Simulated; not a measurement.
A run of the program is set up as follows.

The input input.yaml:

```yaml
crystal:
  lattice:
    - [3.086, 0.0, 0.0]
    - [-1.543, 2.6725543961, 0.0]
    - [0.0, 0.0, 3.306]
  atoms:
    - { symbol: Nb, spin: 0.5, spin_axis: [0.0, 0.0, 0.5], position_ang: [0.017727527, 0.006309901, -0.01889379] }
    - { symbol: B, position_ang: [1.541012616, 0.922277142, 1.651885878] }
    - { symbol: B, position_ang: [0.000921171, 1.782414721, 1.642962984] }
hamiltonian:
  xc: lda
  pseudopotentials: { kind: paw_fr }
magnetization:
  noncollinear: true
  spin_orbit: true
kpoints:
  mp_grid: { grid: [8, 8, 6] }
scf:
  occupations: { method: fermi_dirac, width: 0.1 }
output:
  forces: true
  stress: true
  eigenvalues: true
  write_density: true
  write_potential: true
  elf: true
  volumetric_format: npy
```

Potentials or basis: built-in PAW.

The run is started by

```console
$ dft run input.yaml --threads 2 --pin off --max-ram 5120MiB --backend cpu --events-out ev --progress --plain --runs-dir out
```

Q: Predict the absolute moment.

A: 0.00 μB per cell.

Q: Predict the pressure.

A: -4.5 GPa.

Q: What does it give for the largest force?

A: 0.423 eV/Å.

Q: Predict the net moment.

A: 0.00 μB per cell.

Moments on the atoms (μB; x, y, z):
```
Nb  0.00 0.00 0.00
B   0.00 0.00 0.00
B   0.00 0.00 0.00
```

Caveat: the PAW data sets come from PBE, with cores solved anew for the run's functional, which leaves a small shift of forces and pressure; the starting moments weren't kept; the thresholds are loose for stress.

The run behind this (3 atoms in its input) needed 79 s on 2 threads of Arm Neoverse V1, with a peak memory of 0.79 GiB. The host was shared with other jobs. The program was a development build.
